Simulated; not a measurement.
Level of theory: DFT, PBE with spin–orbit coupling, two-component spinors; plane waves to 420 eV with PAW datasets, Γ-centred 8×8×4 mesh, 0.05 eV Gaussian smearing. The datasets are the program's generated set soft_2.

The calculation on NbX2, where X is one element, gave:

| Quantity | Value |
| --- | --- |
| Space group | C2/m (No. 12) |
| Conventional cell | a = 10.350 Å, b = 3.677 Å, c = 8.416 Å, α = 90.00°, β = 120.11°, γ = 90.00° |
| Volume | 23.09 Å³/atom |
| Band gap | zero (metallic) |
| Density of states at the Fermi level | about 0.1 states/(eV·atom) |
| Magnetic state | non-magnetic |
| Site spin moments | none |
| Formation energy from the elements (0 K, uncorrected) | -0.27 eV/atom |

Sites: Nb on 4i, X on 4i, X on 4i.

Problem. Which element is X?
A. Sb
B. Sn
C. Te
D. I

Solution. A. X is Sb, so the compound is NbSb2.

The chain of runs began from a measured cell (COD), expanded in volume. The relaxed cell is 4 % larger in volume than the cell of this structure in the Crystallography Open Database (22.25 Å³/atom, 1994).

Cost: the run behind this (6 atoms in its input, 3 SCF iterations) took 9.6 min (wall time) on 4 threads of Arm Neoverse V2, with a peak memory of 4.8 GiB. The host was shared, and the program was a development build.
